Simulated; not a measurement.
TaRu: energy from the work of forces and stress

```
Ta Ru
1.0
     3.05300    0.00000    0.00000
     0.00000    3.05300    0.00000
     0.00000    0.00000    3.38900
Ta Ru
1 1
Cartesian
  1.5265 1.5265 1.6945
  0.0000 0.0000 0.0000
```

All numbers below come from DFT PBEsol, scalar-relativistic, plane waves, PAW.

Plane waves to 420 eV, a k mesh through Γ of 14×14×12 on the computed 2-atom cell and Gaussian smearing (0.10 eV); no spin polarisation.

At the start the stress (GPa, compression positive, xx yy zz yz xz xy) is -5.84 -5.84 -4.03 0.00 0.00 0.00 and all forces are under 0.005 eV/Å. Each variant moves atoms by u and then strains the cell by ε, so an atom ends at (r + u)(1 + ε); shears are tensor components, each standing twice in ε. The starting volume is 31.59 Å³.

Variant 1: strain (xx yy zz yz xz xy, %) 1.53 1.53 -4.47 0.00 0.00 0.00. There the stress is -3.73 -3.73 3.19 0.00 0.00 0.00 GPa.

Variant 2: strain (xx yy zz yz xz xy, %) 0.38 0.38 -8.62 0.00 0.00 0.00. There the stress is 17.99 17.99 21.60 0.00 0.00 0.00 GPa.

Variant 3: strain (xx yy zz yz xz xy, %) 0.33 0.33 -8.67 0.00 0.00 0.00. There the stress is 18.54 18.54 22.15 0.00 0.00 0.00 GPa.

Variant 4: strain (xx yy zz yz xz xy, %) 3.84 3.84 5.34 0.00 0.00 0.00. There the stress is -29.16 -29.16 -29.48 0.00 0.00 0.00 GPa.

Problem. Estimate each change of free energy from forces and stresses by the trapezoid rule along the path (r + tu)(1 + tε), t from 0 to 1, and compare with the computed change.

Solution. The derivative of the energy along the path is −F·u(1 + tε) for the atoms and −V σ(1 + tε)⁻¹ : ε for the cell, with F, σ and V taken at t (σ positive in compression; 1 eV/Å³ = 160.2 GPa). Averaging t = 0 and t = 1 gives, in meV per atom:
```tsv
variant	work on atoms	work on cell	sum	computed
1	0.0	12.7	12.7	17.7
2	0.0	71.4	71.4	81.7
3	0.0	74.5	74.5	84.5
4	0.0	237.1	237.1	250.4
```

The rule is exact for a quadratic energy surface and overshoots a term ct³ by c/2, so the difference between the last two columns measures the net anharmonic part along the path (terms of opposite sign can cancel, and the finite basis adds a little): 5 to 29 % here.

Spin–orbit coupling is left out, which can shift energies with elements as heavy as these.

Time and hardware: 5 timed runs behind this (PBEsol single point; inputs of 2 atoms) took 7.1 to 15 s of wall time each (median 14 s), on one thread of Arm Neoverse V2 (where recorded). Launch command of the longest: `dft run input.yaml --threads 1 --pin off --max-ram 1331MiB --backend cpu --events-out ev --progress --plain --runs-dir out`. Some hosts were shared, and the program was a development build.
